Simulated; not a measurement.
All numbers below come from DFT PBEsol, scalar-relativistic, plane waves, PAW. All cells share a 420 eV cutoff and Γ-centred k meshes spaced at most 0.3 Å⁻¹ (0.19 for metals, 2π included).

These are static lattice energies at zero pressure. The comparison covers the computed candidates alone. The k mesh leaves about 4 meV/atom of noise in metals. No run is spin-polarised.

18 distinct structures were compared, and only named types are asked about.

(1) Which is lower for Mo, the dhcp or the omega structure, and by how much?

(2) Which is lower for Mo, the samarium (9R) or the beta-tin structure, and by how much?

(3) Which is lower for Mo, the omega or the indium (bct) structure, and by how much?

## Answers

(1) The omega structure, by 21 meV/atom. It takes 15.6 Å³/atom against 15.6.

(2) The samarium (9R) structure, by 423 meV/atom. It takes 15.6 Å³/atom against 16.3.

(3) The indium (bct) structure, by 71 meV/atom. It takes 15.6 Å³/atom against 15.6.

Timing: 28 of the runs behind this (PBEsol cell relaxation) took 2.9 s to 4.7 min of wall time each (median 21 s), on 1 to 4 threads of various AMD EPYC, Arm Neoverse and Intel Xeon processors (where recorded). Some hosts were shared, so the times are rough. The program was a development build.
